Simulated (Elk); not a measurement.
# TlCl (Pm-3m) in Elk: notebook, part 2 of 2

Elk 11.2.3 (patched build). Earlier steps stand in the parts before.

**3. Band structure, TB-mBJ**

Input file elk.in:

```
tasks
  0
  21

xctype
  100 208 12

rgkmax
  8.0

gmaxvr
  14.0

lmaxapw
  9

lmaxo
  8

nrmtscf
  1.5

nempty
  8

epsengy
  1e-05

maxscl
  120

stype
  3

swidth
  0.001837466

mixtype
  1

beta0
  0.15

metagga
  .true.

plot1d
  6 80
  0.0 0.0 0.0
  0.0 0.5 0.0
  0.5 0.5 0.0
  0.0 0.0 0.0
  0.5 0.5 0.5
  0.0 0.5 0.0

sppath
  './'

avec
  7.24520996182 0.00000000000 0.00000000000
  0.00000000000 7.24520996182 0.00000000000
  0.00000000000 0.00000000000 7.24520996182

atoms
  2
  'Tl.in'
  1
  0.0000000000 0.0000000000 0.0000000000   0.000 0.000 0.000
  'Cl.in'
  1
  0.5000000000 0.5000000000 0.5000000000   0.000 0.000 0.000

ngridk
  7 7 7
```

Input file Tl.in:

```
 'Tl'                                       : spsymb
 'thallium'                                 : spname
  -81.0000                                  : spzn
   372567.9643                              : spmass
  0.222222E-06    2.8000    52.0168    700    : rminsp, rmt, rmaxsp, nrmt
  23                                        : nstsp
   1   0   1   2.00000  T                   : nsp, lsp, ksp, occsp, spcore
   2   0   1   2.00000  T
   2   1   1   2.00000  T
   2   1   2   4.00000  T
   3   0   1   2.00000  T
   3   1   1   2.00000  T
   3   1   2   4.00000  T
   3   2   2   4.00000  T
   3   2   3   6.00000  T
   4   0   1   2.00000  T
   4   1   1   2.00000  T
   4   1   2   4.00000  T
   4   2   2   4.00000  T
   4   2   3   6.00000  T
   4   3   3   6.00000  T
   4   3   4   8.00000  T
   5   0   1   2.00000  T
   5   1   1   2.00000  F
   5   1   2   4.00000  F
   5   2   2   4.00000  F
   5   2   3   6.00000  F
   6   0   1   2.00000  F
   6   1   1   1.00000  F
   1                                        : apword
    0.1500   0  F                           : apwe0, apwdm, apwve
   0                                        : nlx
   5                                        : nlorb
   0   2                                    : lorbl, lorbord
    0.1500   0  F                           : lorbe0, lorbdm, lorbve
    0.1500   1  F
   1   2                                    : lorbl, lorbord
    0.1500   0  F                           : lorbe0, lorbdm, lorbve
    0.1500   1  F
   2   2                                    : lorbl, lorbord
    0.1500   0  F                           : lorbe0, lorbdm, lorbve
    0.1500   1  F
   1   2                                    : lorbl, lorbord
    0.1500   0  F                           : lorbe0, lorbdm, lorbve
   -2.5798   0  T
   2   2                                    : lorbl, lorbord
    0.1500   0  F                           : lorbe0, lorbdm, lorbve
   -0.5217   0  T
```

Input file Cl.in:

```
 'Cl'                                       : spsymb
 'chlorine'                                 : spname
  -17.0000                                  : spzn
   64626.86550                              : spmass
  0.485071E-06    2.2000    34.3879    400    : rminsp, rmt, rmaxsp, nrmt
   7                                        : nstsp
   1   0   1   2.00000  T                   : nsp, lsp, ksp, occsp, spcore
   2   0   1   2.00000  T
   2   1   1   2.00000  T
   2   1   2   4.00000  T
   3   0   1   2.00000  F
   3   1   1   2.00000  F
   3   1   2   3.00000  F
   1                                        : apword
    0.1500   0  F                           : apwe0, apwdm, apwve
   0                                        : nlx
  4    : nlorb
   0   2                                    : lorbl, lorbord
    0.1500   0  F                           : lorbe0, lorbdm, lorbve
    0.1500   1  F
   1   2                                    : lorbl, lorbord
    0.1500   0  F                           : lorbe0, lorbdm, lorbve
    0.1500   1  F
   0   2                                    : lorbl, lorbord
    0.1500   0  F                           : lorbe0, lorbdm, lorbve
   -0.7601   0  T
   2   2
    0.3000   0  F
    0.3000   1  F
```

Potentials or basis: APW+lo.

Launch:

```console
OMP_NUM_THREADS=4 elk
```

INFO.OUT:

```text
┌─────────────────────────┐
│ Elk code version 11.2.3 │
└─────────────────────────┘

All units are atomic (Hartree, Bohr, etc.)

┌─────────────────────────────────────────────────┐
│ Ground-state run starting from atomic densities │
└─────────────────────────────────────────────────┘

Lattice vectors :
   7.245209962       0.000000000       0.000000000
   0.000000000       7.245209962       0.000000000
   0.000000000       0.000000000       7.245209962

Reciprocal lattice vectors :
  0.8672192166       0.000000000       0.000000000
   0.000000000      0.8672192166       0.000000000
   0.000000000       0.000000000      0.8672192166

Unit cell volume      :    380.3232948
Brillouin zone volume :   0.6522088361

Muffin-tin inner radius fraction :   0.1000000000E-01

Nuclei treated as point charges

Species : 1 (Tl)
 parameters loaded from : Tl.in
 name : thallium
 nuclear charge    :   -81.00000000
 electronic charge :    81.00000000
 atomic mass :    372567.9643
 muffin-tin radius :    2.800000000
 number of radial points in muffin-tin :   2097
 inner part over the whole radius :   0.9973781724E-02
 number on inner part of muffin-tin    :   1389
 approximate nuclear radius :   0.1043008296E-03
 number of mesh points to nuclear radius :    530
 atomic positions (lattice), magnetic fields (Cartesian) :
  1 :   0.00000000  0.00000000  0.00000000    0.00000000  0.00000000  0.00000000

Species : 2 (Cl)
 parameters loaded from : Cl.in
 name : chlorine
 nuclear charge    :   -17.00000000
 electronic charge :    17.00000000
 atomic mass :    64626.86550
 muffin-tin radius :    2.200000000
 number of radial points in muffin-tin :   1197
 inner part over the whole radius :   0.9891773483E-02
 number on inner part of muffin-tin    :    785
 approximate nuclear radius :   0.6305718926E-04
 number of mesh points to nuclear radius :    263
 atomic positions (lattice), magnetic fields (Cartesian) :
  1 :   0.50000000  0.50000000  0.50000000    0.00000000  0.00000000  0.00000000

Total number of atoms per unit cell :    2
[... 121 lines left out ...]
 electron kinetic            :      24112.583426102
 core electron kinetic       :      23841.539000953
 Coulomb                     :     -44617.676976906
 Coulomb potential           :     -36372.107712598
 nuclear-nuclear             :     -1493.6778581979
 electron-nuclear            :     -49896.531182760
 Madelung                    :     -26431.623120607
 xc potential                :     -778.71380110561
 exchange                    :      0.0000000000000
 correlation                 :      0.0000000000000
 electron entropic           :    -0.40997610136301E-11
 total energy                :     -20505.093550804
[... 10 lines left out ...]
 core                        :    72.00000000
 valence                     :    26.00000000
 interstitial                :    1.691924957
 muffin-tins (core leakage)
  species : 1 (Tl)
   atom 1                    :    79.64962922     (  0.1712246755E-04)
  species : 2 (Cl)
   atom 1                    :    16.65844582     (  0.5891826902E-05)
 total in muffin-tins        :    96.30807504
 total calculated charge     :    98.00000854
 total charge                :    98.00000000
 error                       :   0.8535178367E-05

Tran-Blaha '09 constant c :    1.408942246

RMS change in Kohn-Sham potential (target) :    1390.281464     (   1000000.000    )
Absolute change in total energy (target)   :    75.17279018     (  0.1000000000E-05)

[... 21 loops left out; their totals and residuals stand in TOTENERGY.OUT and RMSDVS.OUT ...]

┌──────────────────┐
│ Loop number : 24 │
└──────────────────┘

Energies :
 Fermi                       :     0.13544818726259
 sum of occupied eigenvalues :     -12809.943772365
 electron kinetic            :      24000.179588693
 core electron kinetic       :      23755.717895963
 Coulomb                     :     -44339.701960642
 Coulomb potential           :     -36250.926928870
 nuclear-nuclear             :     -1493.6778581979
 electron-nuclear            :     -49462.218978004
 Madelung                    :     -26214.238496206
 xc potential                :     -559.19643218729
 exchange                    :      0.0000000000000
 correlation                 :      0.0000000000000
 electron entropic           :    -0.38745799583897E-11
 total energy                :     -20339.522371949
[... 10 lines left out ...]
 core                        :    72.00000000
 valence                     :    26.00000000
 interstitial                :    2.833678032
 muffin-tins (core leakage)
  species : 1 (Tl)
   atom 1                    :    79.38947460     (  0.3702191469E-04)
  species : 2 (Cl)
   atom 1                    :    15.77684737     (  0.1442602309E-04)
 total in muffin-tins        :    95.16632197
 total calculated charge     :    97.99999411
 total charge                :    98.00000000
 error                       :   0.5894867272E-05

Tran-Blaha '09 constant c :    1.297354426

RMS change in Kohn-Sham potential (target) :   0.8895521187E-02 (   1000000.000    )
Absolute change in total energy (target)   :   0.7587004802E-07 (  0.1000000000E-05)

Convergence targets achieved

┌──────────────────┐
│ Loop number : 25 │
└──────────────────┘

Energies :
 Fermi                       :     0.13544818641210
 sum of occupied eigenvalues :     -12809.943772369
 electron kinetic            :      24000.179588699
 core electron kinetic       :      23755.717895931
 Coulomb                     :     -44339.701960567
 Coulomb potential           :     -36250.926928909
 nuclear-nuclear             :     -1493.6778581979
 electron-nuclear            :     -49462.218977824
 Madelung                    :     -26214.238496113
 xc potential                :     -559.19643215899
 exchange                    :      0.0000000000000
 correlation                 :      0.0000000000000
 electron entropic           :    -0.38745796764306E-11
 total energy                :     -20339.522371868
[... 10 lines left out ...]
 core                        :    72.00000000
 valence                     :    26.00000000
 interstitial                :    2.833678031
 muffin-tins (core leakage)
  species : 1 (Tl)
   atom 1                    :    79.38947460     (  0.3702191621E-04)
  species : 2 (Cl)
   atom 1                    :    15.77684737     (  0.1442602282E-04)
 total in muffin-tins        :    95.16632197
 total calculated charge     :    97.99999411
 total charge                :    98.00000000
 error                       :   0.5894868480E-05

Tran-Blaha '09 constant c :    1.297354426

┌──────────────────────────────┐
│ Self-consistent loop stopped │
└──────────────────────────────┘

Wrote STATE.OUT
```

What came out:

```
Band gap on the k mesh  : 3.47 eV, direct
Band gap along the path : 3.09 eV, direct
```

Levels at the corners of the path, in eV from the valence-band top:
```csv
point,band 10,band 11,band 12,band 13,band 14,band 15,band 16,band 17
Γ,-3.76,-1.84,-1.84,-1.84,8.46,8.46,8.67,8.67
X,-4.97,-1.49,-1.49,0.00,3.09,7.29,7.29,9.32
M,-3.05,-3.05,-2.61,-1.45,5.66,5.66,9.11,9.34
Γ,-3.76,-1.84,-1.84,-1.84,8.46,8.46,8.67,8.67
R,-2.31,-2.31,-2.31,-1.44,3.46,3.46,3.46,13.83
X,-4.97,-1.49,-1.49,0.00,3.09,7.29,7.29,9.32
```

Caveat: this is a model potential without an energy functional, so only levels have meaning; spin-orbit coupling is left out, which as a rule narrows the gap of such compounds by several tenths of an eV; the mesh misses the band edges, which the band path finds closer together.
